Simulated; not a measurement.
Runs of the program on CsI. It takes space group Fm-3m (No. 225, cubic). Conventional cell: a = 7.810 Å, b = 7.810 Å, c = 7.810 Å, α = 90.00°, β = 90.00°, γ = 90.00°. Cs (site symmetry m-3m) has 6 I at 3.91 Å as nearest neighbours. I (site symmetry m-3m) has 6 Cs at 3.91 Å as nearest neighbours. The cell comes from a database or a generator and needn't be the stable form of this composition.

```csv
task,level,potentials or basis,cell,k mesh,cutoff (eV),smearing,points for each segment of the path,gap on the mesh (eV),pressure (GPa),largest force (eV/Å)
single point,PBE,built-in PAW,"atoms moved at random, drawn with an rms of 0.05 Å",6 × 6 × 6,420,fermi-dirac 0.05 eV,-,3.91,0.2,0.05
atomic charges,r2SCAN0+D3(BJ),built-in PAW large core,as given,4 × 4 × 4,500,fixed,-,(b),(a),-
Berry-phase polarisation,exchange-only PBE,built-in PAW,volume scaled by 1.08,6 × 6 × 6,420,fixed,-,3.58,1.2,-
single point,PBE,built-in PAW,as given,6 × 6 × 6,420,fermi-dirac 0.05 eV,-,3.91,0.1,-
band structure,BLYP,built-in PAW,"atoms moved at random, drawn with an rms of 0.1 Å",5 × 5 × 5,420,tetrahedron,14,3.90,0.9,0.12
```

Alike in all rows: no spin polarisation.

Estimate the missing entries.

(a) -0.5; (b) 5.82.

Caveats: spin-orbit coupling is left out, which moves the levels of the heavy elements; the PAW data sets come from PBE, with cores solved anew for the run's functional, which leaves a small shift of forces and pressure (some runs); this set keeps more shells in the core, which shifts pressures and gaps (some runs); the dispersion damping was fitted for another functional or another form of the correction (some runs); the thresholds are loose for stress (some runs); with tetrahedron occupations forces and stress needn't match the slope of the energy (some runs).

A k mesh can miss the band edges, and the runs leave out spin-orbit coupling on Cs, I.

The runs don't all hold the same shells in valence.

Run times: 5 timed runs behind this (inputs of 2 atoms) took 1.7 to 52 s of wall time each (median 13 s), on one thread of Arm Neoverse V2 or Intel Xeon at 2.3 GHz. Among them: PBE single point (2 runs), 1.7 to 13 s each; BLYP band structure, 19 s. Launch command of the longest: `dft run input.yaml --threads 1 --pin off --max-ram 2560MiB --backend cpu --events-out ev --progress --plain --runs-dir out`. The times give a sense of scale, and aren't a controlled comparison. The hosts were shared with other jobs. The program was a development build.
